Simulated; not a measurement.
# All-electron card of RbLaS$_{2}$

```
Rb La S
1.0
     2.14800    1.24015    7.64333
    -2.14800    1.24015    7.64333
     0.00000   -2.48030    7.64333
Rb La S
1 1 2
Direct
  0.00000 0.00000 0.00000
  0.50000 0.50000 0.50000
  0.23370 0.23370 0.23370
  0.76630 0.76630 0.76630
```

Atoms are numbered in the order listed.

The cell is a measured one (Crystallography Open Database entry 4030785); the temperature and pressure of the measurement aren't taken into account, and nothing was relaxed.

No spin–orbit coupling, which matters for the heavy atoms here.

Levels of theory: DFT, PBE, all-electron LAPW, scalar-relativistic; DFT, PBE, PAW with the program's default frozen-core files, scalar-relativistic; DFT, PBE, all-electron PAW with datasets made for the crystal, scalar-relativistic.

For LAPW: a Γ-centred 7×7×7 k mesh, Fermi–Dirac smearing of 0.01 eV, basis error target 0.5 meV/atom, no spin polarisation. PAW takes a cutoff of 420 eV at this cell. The crystal-made all-electron datasets (AE datasets) take a cutoff of 240 eV at this cell. The runs share mesh, smearing and spin set-up. Values come from LAPW unless marked.

Spin–orbit coupling is left out, which moves gradients at and beside heavy atoms by some per cent and at worst by a factor of two.

* Pressure at this cell: 0.62 GPa
* Band gap: 2.62 eV, indirect from Γ to F (0.5, 0, 0.5)
* Stress xx, yy, zz (compression positive): 0.70, 0.70, 0.47 GPa
* Largest force: 0.00174 Ha/bohr on S3
* Smallest direct gap on the path: 2.82 eV
* Löwdin charges (with 0.10 e of the cell spilling out of the atomic basis, so their sizes and signs hang on that basis): Rb1 0.75, La2 0.64, S3 -0.64 e
* Bader charges (from the PAW run): Rb1 +0.78, La2 +1.85, S3 -1.31 e
* Field gradients Vzz (crystal-made datasets): Rb1 -4.44 (η = 0.00), La2 6.25 (η = 0.00), S3 0.44 (η = 0.00) in 10²¹ V/m²
* Volume per atom: 30.54 Å³

Cost: 3 timed runs behind this (inputs of 4 atoms) took 35 to 70 s of wall time each, on one thread (processor not recorded). The program was a development build.
